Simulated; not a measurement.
**Cd2SnO4: gradients and densities at the nuclei**

Aim: the electric field gradients, contact densities and, where there is spin, contact fields at the nuclei of Cd2SnO4, and how far they depend on positions and on the level of theory. The cell is a computed entry of the Materials Project. Planned: a single point, then r2SCAN, then a check of width.

Computed with an electronic-structure code (DFT, PBE, plane-wave PAW, default files, scalar-relativistic, as far as a step names no other, unless a step's input says otherwise).

### Step 1. The structure to begin with

It takes space group Fd-3m (No. 227, cubic). The conventional cell has a = 9.332 Å, b = 9.332 Å, c = 9.332 Å, α = 90.00°, β = 90.00°, γ = 90.00°. Cd (site symmetry -3m) is surrounded by 6 O at 2.34 Å. Sn (site symmetry -43m) has 4 O at 2.01 Å as nearest neighbours. Around O (site symmetry 3m) lie 1 Sn at 2.01 Å and 3 Cd at 2.34 Å.

Coordinates:

```cif
data_structure
_symmetry_space_group_name_H-M 'P 1'
_symmetry_Int_Tables_number 1
_cell_length_a 6.5986
_cell_length_b 6.5986
_cell_length_c 6.5986
_cell_angle_alpha 60.000
_cell_angle_beta 60.000
_cell_angle_gamma 60.000
_cell_volume 203.16
loop_
_atom_site_label
_atom_site_type_symbol
_atom_site_fract_x
_atom_site_fract_y
_atom_site_fract_z
_atom_site_occupancy
Cd1 Cd 0.62500 0.12500 0.12500 1
Cd2 Cd 0.12500 0.62500 0.12500 1
Cd3 Cd 0.12500 0.12500 0.62500 1
Cd4 Cd 0.12500 0.12500 0.12500 1
Sn1 Sn 0.50000 0.50000 0.50000 1
Sn2 Sn 0.75000 0.75000 0.75000 1
O1 O 0.87254 0.37582 0.37582 1
O2 O 0.37582 0.87254 0.37582 1
O3 O 0.37582 0.37582 0.87254 1
O4 O 0.37582 0.37582 0.37582 1
O5 O 0.37746 0.87418 0.87418 1
O6 O 0.87418 0.37746 0.87418 1
O7 O 0.87418 0.87418 0.37746 1
O8 O 0.87418 0.87418 0.87418 1
```

### Step 2. Single point at the given positions

File input.yaml:

```yaml
crystal:
  lattice:
    - [0.0, 4.665911, 4.665911]
    - [4.665911, 0.0, 4.665911]
    - [4.665911, 4.665911, 0.0]
  atoms:
    - { symbol: Cd, position: [0.625, 0.125, 0.125] }
    - { symbol: Cd, position: [0.125, 0.625, 0.125] }
    - { symbol: Cd, position: [0.125, 0.125, 0.625] }
    - { symbol: Cd, position: [0.125, 0.125, 0.125] }
    - { symbol: Sn, position: [0.5, 0.5, 0.5] }
    - { symbol: Sn, position: [0.75, 0.75, 0.75] }
    - { symbol: O, position: [0.872538, 0.3758206667, 0.3758206667] }
    - { symbol: O, position: [0.3758206667, 0.872538, 0.3758206667] }
    - { symbol: O, position: [0.3758206667, 0.3758206667, 0.872538] }
    - { symbol: O, position: [0.3758206667, 0.3758206667, 0.3758206667] }
    - { symbol: O, position: [0.377462, 0.8741793333, 0.8741793333] }
    - { symbol: O, position: [0.8741793333, 0.377462, 0.8741793333] }
    - { symbol: O, position: [0.8741793333, 0.8741793333, 0.377462] }
    - { symbol: O, position: [0.8741793333, 0.8741793333, 0.8741793333] }
kpoints:
  mp_grid: { grid: [5, 5, 5] }
scf:
  occupations: { method: fermi_dirac, width: 0.02 }
hamiltonian:
  xc: pbe
  pseudopotentials: { kind: paw }
output:
  forces: true
  stress: true
  populations: true
  efg:
    quadrupole_moments_barn: { Sn: -0.132, O: -0.02558 }
    contact_densities: true
```

On the command line:

```
$ dft run input.yaml --threads 1 --pin off --max-ram 2560MiB --backend cpu --events-out ev --progress --plain --runs-dir out
```

Output:

```text
Warning: RAYON_NUM_THREADS=1 ignored (pool sized by the plan → 1); use --threads N
Cd, Sn: output.efg is read without spin–orbit coupling, which moves field gradients at and beside such atoms by some per cent and up to a factor of two; PAW files take it under magnetization.noncollinear and magnetization.spin_orbit
Engine: dft, x86_64-unknown-linux-gnu
Pseudopotentials: kind: paw
Pseudopotential: Cd, paw, valence charge 20, recommended cutoff 420 eV (normal), Cd.paw
Pseudopotential: Sn, paw, valence charge 14, recommended cutoff 420 eV (normal), Sn.paw
Pseudopotential: O, paw, valence charge 6, recommended cutoff 420 eV (normal), O.paw
Functional definition: PBE
  parameter kappa = 0.804
  parameter beta = 0.06672455060314922
  exchange = pbe_x(kappa = kappa, mu = beta*pi^2/3)
  correlation = pbe_c(beta = beta)
Crystal: 14 atoms, lattice volume = 203.161 Å³
Basis set: ecut = 420 eV, 3943 PW (Γ), exchange–correlation on 90×90×90 points (8 copies of the dense FFT grid, shifted against one another)
Bands: 94, of which v1, the nominal top of the filled ones, is band 78 counted from 1 (77 counted from 0)
Symmetry: 48 space group operations
Space group: Fd-3m (ITA 227), of the structure as read, at distance tolerance 5.9e-5 Å
k-points: 10 of 125
Non-local potential: Cd, projectors of the file, l = 0: 3, l = 1: 2, l = 2: 2, l = 3: 1
Non-local potential: Sn, projectors of the file, l = 0: 2, l = 1: 2, l = 2: 2, l = 3: 2
Non-local potential: O, projectors of the file, l = 0: 2, l = 1: 2, l = 2: 1
PAW form: soft (Blöchl's): semilocal exchange-correlation on the pseudo side does not see the compensation charge
PAW one-centre angular grid: Cd, 590 points (default); XC on 64 Gauss nodes
PAW one-centre angular grid: Sn, 590 points (default); XC on 64 Gauss nodes
PAW one-centre angular grid: O, 110 points (default); XC on 64 Gauss nodes
Initial density: superposition of atomic densities (neutral atoms: chi_scale 0, normalization atom), corrected by the library's trained network
Initial wavefunctions: pseudopotential atomic-orbital guess
Functional: x = pbe(κ = 0.804, μ = 0.2195149727645171), c = pbe(β = 0.06672455060314922)
SCF iter   1: F=—  HF=-49602.905519 eV  |F-HF|=—  |Δ(HF+E_count)|=         —  Δρ=1.20e-3  dr2=3.79e-3  ethr=1.77e-3  ⟨swp⟩=6.0  Hψ=3424  notcnv=0  defer=5
preconditioner: auto → Resta (q_TF=auto, 2.611 Å⁻¹)  ε∞=4.7  [insulator: Δε(μ)=0.124 eV  Ē_g=15.156 eV  σ=0.020 eV  W_gap=0.84  n_scr=58 (ndim 8)  ℏωp=29.0 eV  f_vac=0.056  D(μ)=0.23/eV (n_scr^D=0)  ε∞_Penn≈4.7]
SCF iter   2: F=—  HF=-49602.906731 eV  |F-HF|=—  |Δ(HF+E_count)|=   1.21e-3  Δρ=6.26e-4  dr2=8.56e-4  ethr=2.43e-6  ⟨swp⟩=2.6  Hψ=1768  notcnv=0  defer=80
SCF iter   3: F=—  HF=-49602.907281 eV  |F-HF|=—  |Δ(HF+E_count)|=   5.49e-4  Δρ=2.91e-4  dr2=2.18e-4  ethr=5.48e-7  ⟨swp⟩=2.0  Hψ=1192  notcnv=0  defer=80
SCF iter   4: F=—  HF=-49602.907386 eV  |F-HF|=—  |Δ(HF+E_count)|=   1.06e-4  Δρ=6.86e-5  dr2=1.28e-5  ethr=1.40e-7  ⟨swp⟩=2.0  Hψ=1286  notcnv=0  defer=80
SCF iter   5: F=—  HF=-49602.907301 eV  |F-HF|=—  |Δ(HF+E_count)|=   8.52e-5  Δρ=2.46e-5  dr2=1.49e-6  ethr=8.20e-9  ⟨swp⟩=2.0  Hψ=1254  notcnv=0  defer=80
SCF iter   6: F=-49602.907302 eV  HF=-49602.907302 eV  |F-HF|=1.14e-8  |Δ(HF+E_count)|=   1.13e-6  Δρ=6.89e-6  dr2=7.29e-8  ethr=6.41e-11  ⟨swp⟩=8.7  Hψ=4818  notcnv=0
SCF 1 converged in 6 iterations: F = -49602.907302 eV  dr2 = 7.29e-8
SCF converged after 6 iterations
Free energy (F): -49602.907302 eV
Harris-Foulkes:  -49602.907302 eV  (|F-HF|=1.14e-8)
Internal energy: -49602.906733 eV  (E = F + TS)
E sigma→0 (E₀):  -49602.907017 eV
Entropy (-TS):   -0.000569 eV (-0.041 meV/atom)
Fermi energy:    8.922922 eV
--- Per-component energies (eV) ---
  E_band       = -1897.793958
  E_kinetic    = 3785.319757
  E_local      = -17858.001249  (includes V_loc(G=0)·N_el)
  E_nonlocal   = 468.662539
  E_hartree    = 8360.585474
  E_xc         = -2051.343846
  E_vxc        = -1818.781677  (∫ρ·V_xc dr)
  E_paw        = -25895.170693  (= ΣΔE_a)
  E_vpaw       = -3196.195285  (= ΣTr[D̂ρ^β])
  E_aug_tail   = 0.019259  (compensation charges beyond the density's cutoff)
  E_ewald      = -16412.977975
  E_smearing   = -0.000569  (= −TS)
  E_closure    = 0.000000  (closes the sum)
  Σ components = -49602.907302   (vs F -49602.907302, Δ=0.00e0)
--- Forces (eV/Å), atoms counted from 1 ---
  atom   1  Cd     0.00000000    -0.00000000    -0.00000000
  atom   2  Cd     0.00000000    -0.00000000    -0.00000000
  atom   3  Cd     0.00000000    -0.00000000    -0.00000000
  atom   4  Cd     0.00000000    -0.00000000     0.00000000
  atom   5  Sn    -0.00000000     0.00000000     0.00000000
  atom   6  Sn    -0.00000000     0.00000000    -0.00000000
  atom   7  O     -0.01716240     0.01716240     0.01716240
  atom   8  O      0.01716240    -0.01716240     0.01716240
  atom   9  O      0.01716240     0.01716240    -0.01716240
  atom  10  O     -0.01716240    -0.01716240    -0.01716240
  atom  11  O      0.01716240    -0.01716240    -0.01716240
  atom  12  O     -0.01716240     0.01716240    -0.01716240
  atom  13  O     -0.01716240    -0.01716240     0.01716240
  atom  14  O      0.01716240     0.01716240     0.01716240
  max |Σ_I F_I| component: 1.73e-17 eV/Å
--- Stress (GPa, compression-positive) ---
       -0.905760       0.000000       0.000000
       -0.000000      -0.905760      -0.000000
        0.000000      -0.000000      -0.905760
  P = ⅓ Tr σ = -0.9058 GPa (-9.058 kbar)
--- PAW observables at the nuclei: V_zz in 10²¹ V/m², potentials from the cell's mean, atoms counted from 1 ---
  atom   1  Cd V_zz =    +4.965040   η = 0.0000   by run symmetry: allowed
            electrostatic potential = -7707.990228 V   contact ρ = 1035858.234826 e/Å³
  atom   2  Cd V_zz =    +4.965040   η = 0.0000   by run symmetry: allowed
            electrostatic potential = -7707.990228 V   contact ρ = 1035858.234826 e/Å³
  atom   3  Cd V_zz =    +4.965040   η = 0.0000   by run symmetry: allowed
            electrostatic potential = -7707.990228 V   contact ρ = 1035858.234826 e/Å³
  atom   4  Cd V_zz =    +4.965040   η = 0.0000   by run symmetry: allowed
            electrostatic potential = -7707.990228 V   contact ρ = 1035858.234826 e/Å³
  atom   5  Sn V_zz =    +0.000000   η = 0.0000   by run symmetry: forbidden   C_q = -0.0000 MHz
            electrostatic potential = -8172.555614 V   contact ρ = 1236278.061282 e/Å³
  atom   6  Sn V_zz =    -0.000000   η = 0.0000   by run symmetry: forbidden   C_q = +0.0000 MHz
            electrostatic potential = -8172.555614 V   contact ρ = 1236278.061282 e/Å³
  atom   7  O  V_zz =   +10.285491   η = 0.0000   by run symmetry: allowed   C_q = -6.3618 MHz
            electrostatic potential = -625.572182 V   contact ρ = 2158.813403 e/Å³
  atom   8  O  V_zz =   +10.285491   η = 0.0000   by run symmetry: allowed   C_q = -6.3618 MHz
            electrostatic potential = -625.572182 V   contact ρ = 2158.813403 e/Å³
  atom   9  O  V_zz =   +10.285491   η = 0.0000   by run symmetry: allowed   C_q = -6.3618 MHz
            electrostatic potential = -625.572182 V   contact ρ = 2158.813403 e/Å³
  atom  10  O  V_zz =   +10.285491   η = 0.0000   by run symmetry: allowed   C_q = -6.3618 MHz
            electrostatic potential = -625.572182 V   contact ρ = 2158.813403 e/Å³
  atom  11  O  V_zz =   +10.285491   η = 0.0000   by run symmetry: allowed   C_q = -6.3618 MHz
            electrostatic potential = -625.572182 V   contact ρ = 2158.813403 e/Å³
  atom  12  O  V_zz =   +10.285491   η = 0.0000   by run symmetry: allowed   C_q = -6.3618 MHz
            electrostatic potential = -625.572182 V   contact ρ = 2158.813403 e/Å³
  atom  13  O  V_zz =   +10.285491   η = 0.0000   by run symmetry: allowed   C_q = -6.3618 MHz
            electrostatic potential = -625.572182 V   contact ρ = 2158.813403 e/Å³
  atom  14  O  V_zz =   +10.285491   η = 0.0000   by run symmetry: allowed   C_q = -6.3618 MHz
            electrostatic potential = -625.572182 V   contact ρ = 2158.813403 e/Å³
--- Band table (eV; the first three rows and the last of 10) ---
  k-point 0: bands = ["-91.0591", "-91.0583", "-91.0583", "-91.0583", "-52.2383", "-52.2252", "-52.2252", "-52.2252", "-52.1228", "-52.1228", "-52.1222", "-52.1222", "-52.1222", "-52.1179", "-52.1179", "-52.1179", "-11.6371", "-11.6371", "-11.6371", "-11.6357", "-11.6357", "-11.6357", "-11.2690", "-11.2690", "-11.2596", "-11.2596", "-8.5071", "-7.9230", "-7.2214", "-7.2214", "-7.2214", "-7.1883", "-7.1883", "-7.1883", "1.1844", "2.2317", "2.2317", "2.2317", "2.3379", "2.3379", "2.5238", "2.6679", "2.6679", "2.6679", "2.6988", "2.6988", "2.6988", "2.9216", "2.9216", "3.0972", "3.0972", "3.0972", "3.1590", "3.2920", "3.2920", "3.2920", "5.2308", "5.2308", "5.2308", "5.8377", "5.8377", "5.9550", "5.9550", "5.9550", "7.4189", "7.4189", "7.4189", "8.0352", "8.0352", "8.0352", "8.0897", "8.0897", "8.0897", "8.8207", "8.8207", "8.8207", "8.8374", "8.8374", "8.9525", "11.3085", "13.6364", "13.6364", "13.6364", "14.9584", "14.9584", "14.9584", "15.2337", "16.9142", "16.9315", "16.9315", "16.9315", "19.0569", "19.1025", "19.1025"]
  k-point 1: bands = ["-91.0590", "-91.0584", "-91.0583", "-91.0583", "-52.2373", "-52.2261", "-52.2252", "-52.2252", "-52.1227", "-52.1227", "-52.1222", "-52.1219", "-52.1219", "-52.1183", "-52.1183", "-52.1179", "-11.6420", "-11.6377", "-11.6377", "-11.6351", "-11.6351", "-11.6327", "-11.2683", "-11.2683", "-11.2602", "-11.2602", "-8.4351", "-7.9554", "-7.2796", "-7.2208", "-7.2208", "-7.1909", "-7.1903", "-7.1903", "1.3587", "1.9806", "2.2833", "2.2833", "2.3706", "2.3706", "2.5898", "2.6464", "2.6464", "2.6623", "2.7091", "2.7091", "2.7105", "2.9133", "2.9133", "3.0780", "3.0780", "3.1464", "3.2040", "3.2040", "3.2920", "3.4128", "5.2169", "5.2902", "5.2902", "5.7747", "5.8998", "5.8998", "6.0923", "6.0923", "7.2975", "7.2975", "7.3909", "7.4915", "7.6078", "7.9677", "7.9677", "8.0737", "8.0737", "8.6179", "8.6179", "8.7416", "8.8023", "8.8023", "9.8473", "11.7211", "13.8272", "13.9530", "13.9530", "14.3422", "15.2222", "15.2222", "15.6267", "16.9205", "16.9205", "17.0041", "17.3824", "18.3841", "19.0494", "19.0494"]
  k-point 2: bands = ["-91.0589", "-91.0585", "-91.0583", "-91.0583", "-52.2354", "-52.2279", "-52.2251", "-52.2251", "-52.1226", "-52.1226", "-52.1223", "-52.1211", "-52.1211", "-52.1193", "-52.1193", "-52.1179", "-11.6487", "-11.6382", "-11.6382", "-11.6344", "-11.6344", "-11.6291", "-11.2670", "-11.2670", "-11.2615", "-11.2615", "-8.2682", "-8.0362", "-7.4374", "-7.2197", "-7.2197", "-7.1937", "-7.1937", "-7.1522", "1.6597", "1.8944", "2.3180", "2.3180", "2.4054", "2.5162", "2.5162", "2.6004", "2.6004", "2.6533", "2.7104", "2.7623", "2.7623", "2.8792", "2.8792", "2.9728", "2.9728", "3.0965", "3.0965", "3.1408", "3.2920", "3.9940", "4.9942", "5.4812", "5.4812", "5.6977", "5.7621", "5.7621", "6.5036", "6.5036", "6.7612", "6.9486", "7.2129", "7.2129", "7.6331", "7.7253", "7.7253", "7.9790", "7.9790", "8.3291", "8.3291", "8.5892", "8.7685", "8.7685", "11.0206", "11.9426", "13.8914", "14.2092", "14.6795", "14.6795", "15.3086", "15.3086", "16.0144", "16.7540", "17.3512", "17.3512", "17.8065", "18.4109", "18.4109", "18.4279"]
  k-point 9: bands = ["-91.0588", "-91.0586", "-91.0583", "-91.0583", "-52.2333", "-52.2300", "-52.2251", "-52.2251", "-52.1226", "-52.1225", "-52.1218", "-52.1212", "-52.1203", "-52.1201", "-52.1191", "-52.1187", "-11.6480", "-11.6443", "-11.6376", "-11.6351", "-11.6299", "-11.6294", "-11.2654", "-11.2654", "-11.2631", "-11.2630", "-8.1680", "-8.0630", "-7.4340", "-7.3559", "-7.2222", "-7.1915", "-7.1551", "-7.1548", "1.7340", "1.8366", "2.1909", "2.3533", "2.4849", "2.5156", "2.5863", "2.6395", "2.6481", "2.6483", "2.7546", "2.7764", "2.8166", "2.8402", "2.8724", "2.8870", "2.9855", "3.0205", "3.0675", "3.1330", "3.6372", "4.0775", "4.8500", "5.0006", "5.8072", "5.8538", "6.0963", "6.1865", "6.2543", "6.4858", "6.5007", "6.7764", "7.0365", "7.1425", "7.2432", "7.6483", "7.8558", "7.9008", "8.0692", "8.0901", "8.1413", "8.2802", "8.6319", "8.7076", "11.9636", "12.5948", "13.3535", "13.4996", "15.2111", "15.4719", "15.6266", "15.7101", "16.3920", "16.7726", "17.0592", "17.3671", "18.3902", "18.4022", "18.6356", "18.7360"]
--- Löwdin populations: 14 sites ---
  site symbol       q [e]
     0     Cd     18.5737
     1     Cd     18.5737
     2     Cd     18.5737
     3     Cd     18.5737
     4     Sn     12.4286
     5     Sn     12.4286
     6      O      6.9920
     7      O      6.9920
     8      O      6.9920
     9      O      6.9920
    10      O      6.9920
    11      O      6.9920
    12      O      6.9920
    13      O      6.9920
  spilling = 0.005844 (of n_electrons = 156.000000)
```

Wall time 17 s (1 thread of Intel Xeon Platinum 8259CL at 2.50GHz (Skylake/Cascade Lake), shared host); peak memory 0.67 GiB.

The run ends with gap on the mesh 0.12 eV, largest force 0.030 eV/Å, pressure -0.9 GPa.

The printed gradients, by site:

| site | atoms | first shell | V_zz (10²¹ V/m²) | η | C_Q (MHz) |
| --- | --- | --- | --- | --- | --- |
| Cd | 1, 2, 3, 4 | 6 O at 2.34 Å | 4.97 | 0.00 | – |
| Sn | 5, 6 | 4 O at 2.01 Å | 0.00 | – | – |
| O | 7, 8, 9, 10, … | 1 Sn at 2.01 Å, 3 Cd at 2.34 Å | 10.29 | 0.00 | -6.36 (¹⁷O) |

V_zz is the principal component of the electric field gradient with the largest magnitude, η = (V_xx − V_yy)/V_zz and C_Q = eQV_zz/h. Q values from Pyykkö, Mol. Phys. 116, 1328 (2018). A dash under C_Q marks elements without a common quadrupolar isotope.

Direction of the V_zz axis (Cartesian unit vector):

| site | atom | x | y | z |
| --- | --- | --- | --- | --- |
| Cd | 1 | -0.58 | 0.58 | 0.58 |
| O | 7 | 0.58 | -0.58 | -0.58 |

(Continued in part 2 of 3.)
